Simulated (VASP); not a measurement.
Wanted: the native input for a VASP 6.6.1 run.

```
Task                   : relaxation of cell and atoms
Functional             : RPBE
Potentials or basis    : VASP PAW PBE potentials, release 64 (Nb_sv, K_sv, O)
Cutoff                 : 600 eV
k mesh                 : 5 × 5 × 5
Occupations            : fermi-dirac, width 0.05 eV
Spin                   : no spin polarisation
Further INCAR settings : ALGO = Normal; EDIFF = 1e-07; IBRION = 2; EDIFFG = -0.005; NSW = 40; ISIF = 3
```

The structure of KNbO3 lies in POSCAR:

```
KNbO3
1.0
    4.0291827800      0.0000000000      0.0000000000
    0.0000000000      4.0291827800      0.0000000000
    0.0000000000      0.0000000000      4.0291827800
Nb K O
1 1 3
Direct
    0.5000000000      0.5000000000      0.5000000000
    0.0000000000      0.0000000000      0.0000000000
    0.5000000000      0.5000000000      0.0000000000
    0.5000000000      0.0000000000      0.5000000000
    0.0000000000      0.5000000000      0.5000000000
```

Measurements of this composition are mostly on another form, of space group No. 38.

One way to write it, as run:

INCAR

```
ALGO = Normal
EDIFF = 1E-7
EDIFFG = -0.005
ENCUT = 600
GGA = RP
IBRION = 2
ISIF = 3
ISMEAR = -1
LASPH = True
LCHARG = False
LREAL = False
LWAVE = False
NELM = 100
NSW = 40
PREC = Accurate
SIGMA = 0.05
```

KPOINTS

```
k-points
0
Gamma
  5 5 5
```

Potentials or basis: VASP PAW PBE potentials, release 64 (Nb_sv, K_sv, O).

Launch:

```sh
$ cat potpaw_PBE.64/Nb_sv/POTCAR potpaw_PBE.64/K_sv/POTCAR potpaw_PBE.64/O/POTCAR > POTCAR
$ mpirun -np 1 vasp_std > vasp.out
```

It gave:

The relaxed volume is 13.35 Å³/atom, the relaxed cell is a = 4.056 Å, b = 4.056 Å, c = 4.056 Å, α = 90.00°, β = 90.00°, γ = 90.00° and the space group after relaxing (to 0.05 Å) is Pm-3m (No. 221). The energy gained by relaxing is 2.7 meV/atom. The ionic steps are 3. The pressure after relaxing is 0.0 GPa. The band gap on the k mesh is 1.60 eV, indirect (least direct gap 2.15 eV).

Caveat: the PAW data sets were made with another functional, which shifts forces and pressure a little; an odd mesh through Γ misses points on the zone boundary, where band edges often lie.

Run time: 48 s on 1 thread of Intel(R) Xeon(R) Platinum 8488C (Sapphire Rapids) (shared host), peak memory 0.18 GiB.
